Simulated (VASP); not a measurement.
# PrIn under changes of volume

One of the cells (30.223 Å³/atom); the others are scaled copies at fixed shape and fractional positions:

```
Pr In
1.0
     3.92455    0.00000    0.00000
     0.00000    3.92455    0.00000
     0.00000    0.00000    3.92455
Pr In
1 1
Cartesian
  1.9623 1.9623 1.9623
  0.0000 0.0000 0.0000
```

The cell comes from a database or a generator and needn't be the stable form of this composition.

| Quantity | Value |
| --- | --- |
| Program | VASP 6.6.1 |
| Functional | PBE |
| Potentials or basis | VASP PAW PBE potentials, release 64 (Pr, In_d) |
| Cutoff | 520 eV |
| k mesh | 7 × 7 × 7 |
| Occupations | fermi-dirac, width 0.05 eV |
| Spin | collinear spin, ferromagnetic start |
| Starting moments | [2.0, 0.0] μB |

```csv
volume (Å³/atom),energy over the lowest point (meV/atom),pressure (GPa),moment (μB per cell)
27.853,17.31,3.2,2.67
28.445,7.52,2.1,2.69
29.038,?,?,?
30.223,0.00,-0.7,2.75
30.816,3.63,-1.4,2.77
31.408,9.83,-2.1,2.79
```

What does the run at 29.038 Å³/atom give?

Energy over the lowest point 1.61 meV/atom; pressure 1.0 GPa; moment 2.71 μB per cell.

Worked out: A Birch-Murnaghan fit of order 3 (a polynomial in V^(-2/3)) to the other rows has its minimum at 29.77 Å³/atom with B0 = V·E''(V) = 42 GPa and B' = 4.2. It gives 1.61 meV/atom at 29.038 Å³/atom, against the run's 1.61, and -dE/dV = 1.1 GPa, against 1.0. A straight line through the other rows of the moment, of slope 0.0338 μB per Å³/atom, gives 2.71 μB, against the run's 2.71.

Energies are extrapolated to zero smearing.

Caveats: the magnetic or orbital state may not be the lowest; without U or exact exchange the f levels are misplaced, which can close gaps and shift moments and volumes.

Timing: 6 timed runs behind this (PBE equation of state; inputs of 2 atoms) took 46 to 56 s of wall time each (median 55 s), on one MPI rank of Intel Xeon Platinum 8559C (Emerald Rapids). Launch command: `mpirun -np 1 vasp_std > vasp.out`. The hosts were shared with other jobs.
